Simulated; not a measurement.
**Field gradients at the nuclei of NaCuTe**

```
Na Cu Te
1.0
     4.38000    0.00000    0.00000
     0.00000    4.38000    0.00000
     0.00000    0.00000    7.11000
Na Cu Te
2 2 2
Direct
  0.50000 0.00000 0.16600
  0.00000 0.50000 0.83400
  0.00000 0.00000 0.50000
  0.50000 0.50000 0.50000
  0.50000 0.00000 0.72300
  0.00000 0.50000 0.27700
```

Atoms are numbered in the order listed.

Conventional cell: a = 4.380 Å, b = 4.380 Å, c = 7.110 Å, α = 90.00°, β = 90.00°, γ = 90.00°. Na (atom 1) is surrounded by 5 Te at 3.15 to 3.20 Å and 4 Cu at 3.23 Å. Around Cu (atom 3) lie 4 Te at 2.70 Å and 4 Cu at 3.10 Å. Around Te (atom 5) lie 4 Cu at 2.70 Å.

The cell is COD entry 7221371, as deposited and not checked against the literature; nothing was relaxed.

Methods: DFT, PBE, all-electron PAW with datasets made for the crystal, scalar-relativistic; DFT, PBE, PAW with the program's default frozen-core files, scalar-relativistic.

For the crystal-made all-electron datasets (AE datasets): a Γ-centred 7×7×5 k mesh, Fermi–Dirac smearing of 0.03 eV, cutoff 240 eV (chosen by the program for this cell), no spin polarisation. PAW takes a cutoff of 420 eV at this cell. The runs share mesh, smearing and spin set-up.

No spin–orbit coupling: at heavy atoms the gradients can be off by tens of per cent for that reason.

Vzz is the principal value of largest size of the traceless field-gradient tensor, in 10²¹ V/m², and η = (Vxx − Vyy)/Vzz with |Vzz| ≥ |Vyy| ≥ |Vxx|.

**Question.** Give the field gradient at each independent site.

**Answer.** 
```csv
site,site symmetry,"Vzz (η), AE datasets","Vzz (η), PAW"
Na1,4mm,-0.12 (η = 0.00),-0.11 (η = 0.00)
Cu3,-4m2,-0.43 (η = 0.00),-0.43 (η = 0.00)
Te5,4mm,2.84 (η = 0.00),2.89 (η = 0.00)
```

Cost: of two timed runs behind this (inputs of 6 atoms), the shorter took 60 s of wall time and the longer 2 min, on 2 threads (processor not recorded). The program was a development build.
